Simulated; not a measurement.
# MoS2: settings compared, part 2 of 2

The steps go on from the part before.

**5. Band structure, BLYP**

input.yaml

```yaml
crystal:
  lattice:
    - [3.184541456, 0.0, 0.0]
    - [-1.592270728, 2.7578938003, 0.0]
    - [0.0, 0.0, 21.67053472]
  atoms:
    - { symbol: Mo, position: [0.3333333333, 0.6666666667, 0.85116023] }
    - { symbol: Mo, position: [0.6666666667, 0.3333333333, 0.14883977] }
    - { symbol: S, position: [0.6666666667, 0.3333333333, 0.77962539] }
    - { symbol: S, position: [0.3333333333, 0.6666666667, 0.077251] }
    - { symbol: S, position: [0.6666666667, 0.3333333333, 0.922749] }
    - { symbol: S, position: [0.3333333333, 0.6666666667, 0.22037461] }
hamiltonian:
  xc: blyp
  pseudopotentials: { kind: paw }
kpoints:
  mp_grid: { grid: [10, 10, 2] }
  band_path:
    path:
      - [[0.0, 0.0, 0.0], [0.5, 0.0, 0.0], [0.3333333333, 0.3333333333, 0.0], [0.0, 0.0, 0.0], [0.0, 0.0, 0.5], [0.5, 0.0, 0.5], [0.3333333333, 0.3333333333, 0.5], [0.0, 0.0, 0.5]]
      - [[0.5, 0.0, 0.5], [0.5, 0.0, 0.0]]
      - [[0.3333333333, 0.3333333333, 0.0], [0.3333333333, 0.3333333333, 0.5]]
    npoints: 14
scf:
  occupations: { method: fermi_dirac, width: 0.05 }
  n_extra_bands: 15
output:
  forces: true
  stress: true
  eigenvalues: true
  fatbands: false
```

Potentials or basis: built-in PAW.

Run with:

```
$ dft run input.yaml --threads 2 --pin off --max-ram 5632MiB --backend cpu --events-out ev --progress --plain --runs-dir out
```

Output:

```text
Warning: RAYON_NUM_THREADS=2 ignored (pool sized by the plan → 2); use --threads N
scf.n_extra_bands = 15 over 26 filled bands (N_el = 52.0): the run solves 41 bands
Engine: dft, x86_64-unknown-linux-gnu
Pseudopotentials: kind: paw
Pseudopotential: Mo, paw, valence charge 14, recommended cutoff 420 eV (normal), Mo.paw
Pseudopotential: S, paw, valence charge 6, recommended cutoff 420 eV (normal), S.paw
Functional definition: BLYP
  parameter beta = 0.0042
  parameter a = 0.04918
  parameter b = 0.132
  parameter c = 0.2533
  parameter d = 0.349
  exchange = b88_x(beta = beta)
  correlation = lyp_c(a = a, b = b, c = c, d = d)
Crystal: 6 atoms, lattice volume = 190.324 Å³
Basis set: ecut = 420 eV, 3721 PW (Γ), exchange–correlation on 48×48×300 points (8 copies of the dense FFT grid, shifted against one another)
Bands: 41, of which v1, the nominal top of the filled ones, is band 26 counted from 1 (25 counted from 0)
Symmetry: 12 space group operations
Space group: P-3m1 (ITA 164), of the structure as read, at distance tolerance 5.8e-5 Å
k-points: 28 of 200
Non-local potential: Mo, projectors of the file, l = 0: 3, l = 1: 2, l = 2: 2, l = 3: 1
Non-local potential: S, projectors of the file, l = 0: 2, l = 1: 2, l = 2: 2
PAW form: soft (Blöchl's): semilocal exchange-correlation on the pseudo side does not see the compensation charge
PAW frozen core: Mo, regenerated for the run's functional, and the local potential with it (the file was generated under x = pbe(κ = 0.804, μ = 0.2195149727645171), c = pbe(β = 0.06672455060314922))
PAW frozen core: S, regenerated for the run's functional, and the local potential with it (the file was generated under x = pbe(κ = 0.804, μ = 0.2195149727645171), c = pbe(β = 0.06672455060314922))
PAW one-centre angular grid: Mo, 590 points (default); XC on 64 Gauss nodes
PAW one-centre angular grid: S, 110 points (default); XC on 64 Gauss nodes
Initial density: superposition of atomic densities (neutral atoms: chi_scale 0, normalization atom), corrected by the library's trained network
Initial wavefunctions: pseudopotential atomic-orbital guess
Functional: x = b88, c = lyp
SCF iter   1: F=—  HF=-13569.570302 eV  |F-HF|=—  |Δ(HF+E_count)|=         —  Δρ=8.43e-3  dr2=2.03e-1  ethr=1.77e-3  ⟨swp⟩=9.4  Hψ=6459  notcnv=0  defer=33
preconditioner: auto → none  [insulator: Δε(μ)=1.398 eV  Ē_g=10.266 eV  σ=0.050 eV  W_gap=1.00  n_scr=14 (ndim 8)  ℏωp=16.1 eV  f_vac=0.413  D(μ)=0.00/eV (n_scr^D=0)  ε∞_Penn≈3.5]
SCF iter   2: F=—  HF=-13569.676898 eV  |F-HF|=—  |Δ(HF+E_count)|=   1.07e-1  Δρ=1.03e-2  dr2=1.46e0  ethr=3.91e-4  ⟨swp⟩=3.0  Hψ=2228  notcnv=0  defer=196  recentre
SCF iter   3: F=—  HF=-13569.555754 eV  |F-HF|=—  |Δ(HF+E_count)|=   1.21e-1  Δρ=5.68e-3  dr2=1.75e-1  ethr=3.91e-4  ⟨swp⟩=3.0  Hψ=1797  notcnv=0  defer=196
SCF iter   4: F=—  HF=-13569.540811 eV  |F-HF|=—  |Δ(HF+E_count)|=   1.49e-2  Δρ=2.97e-3  dr2=2.96e-2  ethr=3.37e-4  ⟨swp⟩=2.2  Hψ=1544  notcnv=0  defer=186
SCF iter   5: F=—  HF=-13569.539875 eV  |F-HF|=—  |Δ(HF+E_count)|=   9.36e-4  Δρ=1.18e-3  dr2=9.06e-4  ethr=5.69e-5  ⟨swp⟩=2.8  Hψ=1542  notcnv=0  defer=186
SCF iter   6: F=—  HF=-13569.541696 eV  |F-HF|=—  |Δ(HF+E_count)|=   1.82e-3  Δρ=3.29e-4  dr2=3.93e-4  ethr=1.74e-6  ⟨swp⟩=3.1  Hψ=2125  notcnv=0  defer=186
SCF iter   7: F=—  HF=-13569.541758 eV  |F-HF|=—  |Δ(HF+E_count)|=   6.25e-5  Δρ=7.29e-5  dr2=8.35e-6  ethr=7.56e-7  ⟨swp⟩=2.1  Hψ=1314  notcnv=0  defer=186
SCF iter   8: F=—  HF=-13569.541702 eV  |F-HF|=—  |Δ(HF+E_count)|=   5.65e-5  Δρ=3.04e-5  dr2=4.84e-7  ethr=1.61e-8  ⟨swp⟩=2.6  Hψ=1697  notcnv=0  defer=186
SCF iter   9: F=-13569.541702 eV  HF=-13569.541702 eV  |F-HF|=1.03e-8  |Δ(HF+E_count)|=   5.50e-7  Δρ=4.10e-6  dr2=3.45e-8  ethr=1.92e-10  ⟨swp⟩=16.8  Hψ=7536  notcnv=0
SCF 1 converged in 9 iterations: F = -13569.541702 eV  dr2 = 3.45e-8
NSCF: frozen V_eff on 129 k-points
SCF converged after 9 iterations
Free energy (F): -13569.541702 eV
Harris-Foulkes:  -13569.541702 eV  (|F-HF|=1.03e-8)
Internal energy: -13569.541702 eV  (E = F + TS)
E sigma→0 (E₀):  -13569.541702 eV
Entropy (-TS):   -0.000000 eV (-0.000 meV/atom)
Fermi energy:    4.477886 eV
--- Per-component energies (eV) ---
  E_band       = -662.585287
  E_kinetic    = 1318.416036
  E_local      = -24657.313803  (includes V_loc(G=0)·N_el)
  E_nonlocal   = 402.503341
  E_hartree    = 11687.995980
  E_xc         = -747.751895
  E_vxc        = -794.017770  (∫ρ·V_xc dr)
  E_paw        = -8858.806052  (= ΣΔE_a)
  E_vpaw       = -308.180594  (= ΣTr[D̂ρ^β])
  E_aug_tail   = 0.000062  (compensation charges beyond the density's cutoff)
  E_ewald      = 7285.166613
  E_core_change = 0.248015  (= ΣΔE_core)
  E_smearing   = -0.000000  (= −TS)
  E_closure    = 0.000000  (closes the sum)
  Σ components = -13569.541702   (vs F -13569.541702, Δ=0.00e0)
--- Forces (eV/Å), atoms counted from 1 ---
  atom   1  Mo    -0.00000000    -0.00000000    -0.00274190
  atom   2  Mo    -0.00000000     0.00000000     0.00274190
  atom   3  S      0.00000000    -0.00000000    -0.74150680
  atom   4  S     -0.00000000     0.00000000    -0.61665748
  atom   5  S      0.00000000    -0.00000000     0.61665748
  atom   6  S      0.00000000     0.00000000     0.74150680
  max |Σ_I F_I| component: 2.31e-18 eV/Å
--- Stress (GPa, compression-positive) ---
        5.002931       0.000000       0.000000
        0.000000       5.002931       0.000000
        0.000000       0.000000       4.238789
  P = ⅓ Tr σ = 4.7482 GPa (47.482 kbar)
--- Band table (eV; the first three rows and the last of 28) ---
  k-point 0: bands = ["-57.4436", "-57.4436", "-31.5637", "-31.5637", "-31.3750", "-31.3750", "-31.3750", "-31.3750", "-10.6305", "-10.5595", "-9.3440", "-9.2267", "-2.2202", "-1.8789", "0.8172", "0.8172", "0.8203", "0.8203", "1.3457", "1.9122", "1.9122", "1.9231", "1.9231", "2.1328", "3.3686", "3.8484", "6.2274", "6.2274", "6.2361", "6.2361", "6.4541", "6.4541", "6.4957", "6.4957", "8.7649", "9.1038", "9.7809", "9.9384", "10.7350", "12.4794", "12.5548"]
  k-point 1: bands = ["-57.4436", "-57.4436", "-31.5637", "-31.5637", "-31.3750", "-31.3750", "-31.3750", "-31.3750", "-10.6305", "-10.5595", "-9.3440", "-9.2267", "-2.2202", "-1.8789", "0.8172", "0.8172", "0.8203", "0.8203", "1.3457", "1.9122", "1.9122", "1.9231", "1.9231", "2.1328", "3.3686", "3.8484", "6.2274", "6.2274", "6.2361", "6.2361", "6.4541", "6.4541", "6.4957", "6.4957", "8.7736", "9.0815", "9.8636", "9.8735", "10.7372", "12.2721", "12.5949"]
  k-point 2: bands = ["-57.4401", "-57.4401", "-31.5567", "-31.5567", "-31.4107", "-31.4107", "-31.3831", "-31.3831", "-10.4866", "-10.4163", "-9.2848", "-9.1729", "-2.0584", "-1.7193", "0.5173", "0.5238", "0.8790", "0.9681", "0.9732", "1.2450", "1.6886", "1.7013", "2.1973", "2.5561", "3.3219", "3.6832", "6.0655", "6.0871", "6.1020", "6.2030", "6.2858", "6.3397", "6.4732", "6.4910", "8.9846", "9.3351", "10.3833", "10.5650", "10.9683", "12.5572", "12.7202"]
  k-point 27: bands = ["-57.4028", "-57.4028", "-31.6651", "-31.6651", "-31.5845", "-31.5845", "-31.4818", "-31.4818", "-8.5738", "-8.5595", "-8.4744", "-8.4630", "-1.8134", "-1.7714", "-1.2854", "-1.2372", "-0.2749", "-0.2406", "0.0150", "0.1172", "0.5106", "0.6553", "1.4281", "1.5444", "3.3004", "3.3424", "5.2182", "5.2392", "6.4461", "6.7584", "6.7902", "6.8854", "8.1589", "8.2933", "10.5525", "10.8719", "11.3391", "11.6646", "12.8307", "12.9840", "13.7773"]
```

Run time: 34 s. Hardware: 2 threads of Intel Xeon at 2.50GHz (Skylake/Cascade Lake), shared host; peak memory 0.75 GiB.

Results:

```yaml
Free_energy: -13569.5417 eV
Largest_force: 0.742 eV/Å
Band_gap_on_the_k_mesh: 1.37 eV, indirect (least direct gap 1.88 eV)
Band_gap_along_the_path: 1.24 eV, indirect (least direct gap 1.63 eV)
```

Forces on the atoms (eV/Å):
```
Mo   0.000  0.000 -0.003
Mo   0.000  0.000  0.003
S    0.000  0.000 -0.742
S    0.000  0.000 -0.617
S    0.000  0.000  0.617
S    0.000  0.000  0.742
```

Levels at the corners of the path, in eV from the valence-band top:
| point | band 24 | band 25 | band 26 | band 27 | band 28 | band 29 |
| --- | --- | --- | --- | --- | --- | --- |
| Γ | -1.72 | -0.48 | 0.00 | 2.38 | 2.38 | 2.39 |
| M | -1.36 | -0.94 | -0.91 | 1.80 | 1.81 | 2.29 |
| K | -2.47 | -0.43 | -0.39 | 1.24 | 1.24 | 2.57 |
| Γ | -1.72 | -0.48 | 0.00 | 2.38 | 2.38 | 2.39 |
| A | -1.72 | -0.48 | 0.00 | 2.38 | 2.38 | 2.39 |
| L | -1.36 | -0.94 | -0.91 | 1.80 | 1.81 | 2.29 |
| H | -2.47 | -0.43 | -0.39 | 1.24 | 1.24 | 2.57 |
| A | -1.72 | -0.48 | 0.00 | 2.38 | 2.38 | 2.39 |
| L | -1.36 | -0.94 | -0.91 | 1.80 | 1.81 | 2.29 |
| M | -1.36 | -0.94 | -0.91 | 1.80 | 1.81 | 2.29 |
| K | -2.47 | -0.43 | -0.39 | 1.24 | 1.24 | 2.57 |
| H | -2.47 | -0.43 | -0.39 | 1.24 | 1.24 | 2.57 |

Caveat: the k mesh misses the band edges, so the gap on the mesh is wider than the one along the path; the PAW data sets come from PBE, with cores solved anew for the run's functional, which leaves a small shift of forces and pressure.

**6. The runs side by side**

| level | spin | k mesh | gap on the mesh (eV) | largest force (eV/Å) |
| --- | --- | --- | --- | --- |
| LDA | SOC, no magnetisation | 7 × 7 × 2 | 1.46 | 0.38 |
| PBEsol | off | 10 × 10 × 2 | 1.38 | 0.13 |
| revPBE | off | 10 × 10 × 2 | 1.39 | 0.36 |
| BLYP | off | 10 × 10 × 2 | 1.37 | 0.74 |

Alike in all rows: task band structure; potentials or basis built-in PAW; cell as given; cutoff (eV) 420; smearing fermi-dirac 0.05 eV.

On the cell as given the gap runs from 1.24 eV (PBEsol) to 1.26 eV (revPBE).

Caveats: the k mesh misses the band edges, so the gap on the mesh is wider than the one along the path; the PAW data sets come from PBE, with cores solved anew for the run's functional, which leaves a small shift of forces and pressure.

Absolute energies hang on the potentials; compare differences alone.
